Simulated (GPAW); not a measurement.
The system is CuO (Tenorite).

```
Cu O
1.0
     2.34465   -1.71340    0.00000
     2.34465    1.71340    0.00000
    -0.86055    0.00000    5.05944
Cu O
2 2
Direct
  0.49680 0.00320 0.50000
  0.00320 0.49680 0.00000
  0.40560 0.57140 0.75370
  0.57140 0.40560 0.25370
```

| Quantity | Value |
| --- | --- |
| Program | GPAW 26.7.0 |
| Task | single point |
| Functional | PBE |
| Potentials or basis | GPAW PAW data sets (gpaw-data 1.2.1) |
| Cutoff | 800 eV |
| Basis | pw |
| k mesh | 10 × 10 × 5 |
| Occupations | fermi-dirac, width 0.05 eV |
| Spin | no spin polarisation |

On this cell: pressure 7.9 GPa; largest force 0.840 eV/Å; band gap on the k mesh none (metal or under the smearing width).

The same run follows on a disturbed copy (atoms moved at random, drawn with an rms of 0.05 Å):

```
CELL_PARAMETERS angstrom
2.34465 -1.71340 0.00000
2.34465 1.71340 0.00000
-0.86055 0.00000 5.05944
ATOMIC_POSITIONS crystal
Cu 0.50570 0.99000 0.49524
Cu 0.01154 0.50101 0.99728
O 0.40012 0.57752 0.76099
O 0.57635 0.41408 0.25814
```

Q: What does the disturbed cell give?

A: The energy (extrapolated to zero smearing) moves by +21.1 meV/atom; pressure 8.8 GPa; largest force 1.694 eV/Å; band gap on the k mesh none (metal or under the smearing width).

Forces on the atoms (eV/Å):
```
Cu  -0.226  0.239  0.974
Cu  -1.238  0.579  0.896
O    1.005 -0.713 -1.162
O    0.459 -0.106 -0.707
```

Stress tensor (GPa, compression positive):
```
 9.62 -0.07 -3.39
-0.07  8.05  0.89
-3.39  0.89  8.64
```

Caveats: with this Cu data set, volumes or pressures lay over 1.5 % or 2 GPa off other programs in two to four cells of ten; the run has no spin polarisation; semilocal functionals often make such compounds metallic where correlation or magnetic order opens a gap, which also shifts bond lengths.

Time and hardware: of two timed runs behind this (PBE single point; inputs of 4 atoms), the shorter took 5.7 min of wall time and the longer 6.3 min, on one thread of Arm Neoverse V2. The hosts were shared, so the times are rough.
